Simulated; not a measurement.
Input file:

```yaml
crystal:
  lattice:
    - [3.2681356463, 0.0, 0.0]
    - [0.0, 3.2681356463, 0.0]
    - [0.0, 0.0, 3.2681356463]
  atoms:
    - { symbol: Ti, position: [0.5, 0.5, 0.5] }
    - { symbol: Pt, position: [0.0, 0.0, 0.0] }
basis:
  ecutwfc: 420
kpoints:
  mp_grid: { grid: [14, 14, 14] }
hamiltonian:
  xc: pbesol
scf:
  occupations: { method: gaussian, width: 0.1 }
output:
  forces: true
  stress: true
  eigenvalues: true
  populations: true
```

Launched with
```bash
dft run input.yaml --threads 1 --pin off --max-ram 1331MiB --backend cpu --events-out ev --progress --plain --runs-dir out
```

The calculation used an electronic-structure code, DFT PBEsol, scalar-relativistic, plane waves, PAW.

Part of what the program printed, abridged (iterations and final results):

```
SCF iter   1: F=—  HF=-14859.046200 eV  |F-HF|=—  |Δ(HF+E_count)|=         —  Δρ=9.72e-3  dr2=3.17e-2  ethr=1.77e-3  ⟨swp⟩=4.1  Hψ=8856  notcnv=0
SCF iter   2: F=—  HF=-14859.039529 eV  |F-HF|=—  |Δ(HF+E_count)|=   6.67e-3  Δρ=4.64e-3  dr2=7.82e-3  ethr=1.06e-4  ⟨swp⟩=2.2  Hψ=3904  notcnv=0  defer=3
SCF iter   3: F=—  HF=-14859.037510 eV  |F-HF|=—  |Δ(HF+E_count)|=   2.02e-3  Δρ=3.76e-4  dr2=4.62e-5  ethr=2.61e-5  ⟨swp⟩=2.0  Hψ=3340  notcnv=0  defer=3
SCF iter   4: F=—  HF=-14859.037493 eV  |F-HF|=—  |Δ(HF+E_count)|=   1.68e-5  Δρ=1.38e-4  dr2=5.29e-6  ethr=1.54e-7  ⟨swp⟩=2.0  Hψ=3938  notcnv=0  defer=3
SCF iter   5: F=-14859.037492 eV  HF=-14859.037492 eV  |F-HF|=3.80e-9  |Δ(HF+E_count)|=   7.51e-7  Δρ=1.10e-5  dr2=2.64e-8  ethr=1.76e-8  ⟨swp⟩=2.8  Hψ=4088  notcnv=0  defer=3
SCF iter   6: F=-14859.037492 eV  HF=-14859.037492 eV  |F-HF|=1.86e-10  |Δ(HF+E_count)|=   1.18e-8  Δρ=1.11e-6  dr2=3.08e-10  ethr=8.81e-11  ⟨swp⟩=2.1  Hψ=7312  notcnv=0
SCF 1 converged in 6 iterations: F = -14859.037492 eV  dr2 = 3.08e-10
SCF converged after 6 iterations
Free energy (F): -14859.037492 eV
Harris-Foulkes:  -14859.037492 eV  (|F-HF|=1.86e-10)
Internal energy: -14859.020438 eV  (E = F + TS)
E sigma→0 (E₀):  -14859.028965 eV
Entropy (-TS):   -0.017054 eV (-8.527 meV/atom)
Fermi energy:    16.648346 eV
--- Per-component energies (eV) ---
  E_band       = -378.570870
  E_kinetic    = 904.592765
  E_local      = -2573.774935  (includes V_loc(G=0)·N_el)
  E_nonlocal   = 210.370941
  E_hartree    = 981.500864
  E_xc         = -355.865316
  E_vxc        = -422.315305  (∫ρ·V_xc dr)
  E_paw        = -10337.745691  (= ΣΔE_a)
  E_vpaw       = -460.445753  (= ΣTr[D̂ρ^β])
  E_aug_tail   = 0.000305  (compensation charges beyond the density's cutoff)
  E_ewald      = -3688.525737
  E_core_change = 0.426365  (= ΣΔE_core)
  E_smearing   = -0.017054  (= −TS)
--- Forces (eV/Å), atoms counted from 1 ---
  atom   1  Ti     0.00000000     0.00000000     0.00000000
  atom   2  Pt     0.00000000     0.00000000     0.00000000
--- Stress (GPa, compression-positive) ---
      -18.510724       0.000000       0.000000
        0.000000     -18.510724       0.000000
        0.000000       0.000000     -18.510724
  P = ⅓ Tr σ = -18.5107 GPa (-185.107 kbar)
--- Band table (eV; the first three rows and the last of 120) ---
  k-point 0: bands = ["-81.9624", "-40.8827", "-36.1065", "-36.1065", "-36.1065", "-17.1395", "-17.1395", "-17.1395", "8.4692", "11.5990", "11.5990", "13.9120", "13.9120", "13.9120", "17.2030", "17.2030", "18.6144", "18.6144", "18.6144"]
  k-point 1: bands = ["-81.9623", "-40.8823", "-36.1082", "-36.1064", "-36.1064", "-17.1456", "-17.1392", "-17.1392", "8.5594", "11.6337", "11.6535", "13.8926", "13.8926", "13.9328", "17.1423", "17.2234", "18.4766", "18.4766", "18.5807"]
  k-point 2: bands = ["-81.9622", "-40.8813", "-36.1127", "-36.1060", "-36.1060", "-17.1627", "-17.1385", "-17.1385", "8.8238", "11.7347", "11.8101", "13.8390", "13.8390", "13.9927", "16.9688", "17.2711", "18.1388", "18.1388", "18.4850"]
  k-point 119: bands = ["-81.9599", "-40.8543", "-36.1364", "-36.1364", "-36.1364", "-17.2352", "-17.2352", "-17.2352", "12.3085", "12.3085", "12.3085", "14.8994", "14.8994", "14.8994", "15.2944", "15.2944", "18.6087", "18.6087", "20.0730"]
--- Löwdin populations: 2 sites ---
  site symbol q [e]
     0     Ti     11.6537
     1     Pt     18.0236
  spilling = 0.010756 (of n_electrons = 30.000000)
```

The run converged.

Spin–orbit coupling is left out, which can shift energies with elements as heavy as these.

The PBEsol single point behind this (2 atoms in its input) took 11 s of wall time on one thread (processor not recorded). The program was a development build.
